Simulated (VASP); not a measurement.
HgF2: equation of state with PBE

HgF2:

```xyz
3
Lattice="0.0000 2.7700 2.7700 2.7700 0.0000 2.7700 2.7700 2.7700 0.0000" Properties=species:S:1:pos:R:3 pbc="T T T"
Hg    0.0000    0.0000    0.0000
F     4.1550    4.1550    4.1550
F     1.3850    1.3850    1.3850
```

```
Program                : VASP 6.6.1
Task                   : equation of state
Functional             : PBE
Potentials or basis    : VASP PAW PBE potentials, release 64 (Hg, F)
Cutoff                 : 520 eV
k mesh                 : 8 × 8 × 8
Occupations            : fermi-dirac, width 0.05 eV
Spin                   : no spin polarisation
Further INCAR settings : ALGO = Normal; EDIFF = 1e-07; NBANDS = 20
```

```json
{
 "Equilibrium volume": "15.10 Å³/atom (rough: see the caveat)",
 "Bulk modulus": "85 GPa (rough)"
}
```

Energy against volume, from the lowest point:
```
volume (Å³/atom)  energy (meV/atom)
          13.319              72.33
          13.603              49.00
          13.886              30.87
          14.169              17.41
          14.453               8.04
          14.736               2.40
          15.019               0.00
```

All runs of the series together: 3.3 min on 1 thread of Intel(R) Xeon(R) Platinum 8488C (Sapphire Rapids), on a shared host.

Caveat: the minimum lies near or beyond the end of the volumes run. The run has no spin-orbit coupling, so splittings on Hg are missing.
